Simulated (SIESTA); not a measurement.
WSeS, a slab with vacuum:

```
W Se S
1.0
     3.25343    0.00000    0.00000
    -1.62671    2.81755    0.00000
     0.00000    0.00000   36.93006
W Se S
4 4 4
Cartesian
  0.0000 1.8784 24.2839
  0.0000 1.8784 10.4060
  0.0000 0.0000 17.3440
  0.0000 0.0000 3.4684
  0.0000 0.0000 22.5750
  0.0000 1.8784 19.0529
  0.0000 1.8784 15.6360
  0.0000 0.0000 25.9924
  0.0000 0.0000 8.8553
  0.0000 1.8784 5.0197
  0.0000 1.8784 1.9170
  0.0000 0.0000 11.9578
```

| Item | Value |
| --- | --- |
| Program | SIESTA 5.4.2 |
| Task | single point |
| Functional | PBEsol |
| Potentials or basis | PseudoDojo 0.4 standard (PBEsol files) |
| Basis | DZP (energy shift 0.003 Ry; two zetas on semicore shells) |
| Grid cutoff | 800 Ry |
| Energy shift | 0.003 Ry |
| k mesh | 9 × 9 × 1 |
| Occupations | fermi-dirac, width 0.05 eV |
| Spin | no spin polarisation |

On this cell: largest force 0.428 eV/Å; band gap on the k mesh 0.80 eV, direct.

The same run follows on a disturbed copy (atoms moved at random, drawn with an rms of 0.05 Å):

```
W Se S
1.0
     3.25343    0.00000    0.00000
    -1.62671    2.81755    0.00000
     0.00000    0.00000   36.93006
W Se S
4 4 4
Cartesian
  0.0303 1.8917 24.2767
  -0.0056 1.9012 10.3916
  -0.0249 0.0103 17.3001
  -0.0370 -0.0581 3.4200
  -0.0177 -0.0070 22.5141
  0.0221 1.8512 19.0106
  0.0378 1.8497 15.5982
  -0.0085 -0.0360 25.9763
  0.0038 0.0143 8.8822
  0.0037 1.8878 5.0144
  0.0099 1.8823 1.9245
  0.0543 -0.0101 11.9902
```

Question: What does the disturbed cell give?

Answer: The energy moves by +19.3 meV/atom; largest force 2.213 eV/Å; band gap on the k mesh 0.79 eV, direct.

Forces on the atoms (eV/Å):
```
W   -0.778 -0.636 -0.989
W    0.646 -0.394  1.295
W    1.011 -0.708  0.167
W    0.916  1.291  1.546
Se   0.393  0.186  0.432
Se  -0.439  0.352  0.403
Se  -0.571  0.360 -0.584
Se   0.383  0.447  0.486
S   -0.112  0.096 -0.662
S   -0.369 -0.595 -0.520
S   -0.547 -0.695 -0.982
S   -0.534  0.296 -0.594
```

Stress tensor (GPa, compression positive):
```
-0.92  0.45 -0.12
 0.45 -1.37  0.39
-0.12  0.39  0.51
```

Caveats: short orbitals over semicore shells can move pressures by several GPa; spin-orbit coupling is left out, which moves the levels of the heavy elements; the basis of atomic orbitals isn't converged, which shifts pressures, moduli and gaps.

A k mesh can miss the band edges.

Time and hardware: of two timed runs behind this (PBEsol single point; inputs of 12 atoms), the shorter took 2.8 min of wall time and the longer 3.1 min, on one thread of Intel Xeon 6975P-C (Granite Rapids). Launch command: `siesta WSeS.fdf > WSeS.out 2>&1`. The hosts were shared with other jobs, which can slow a run.
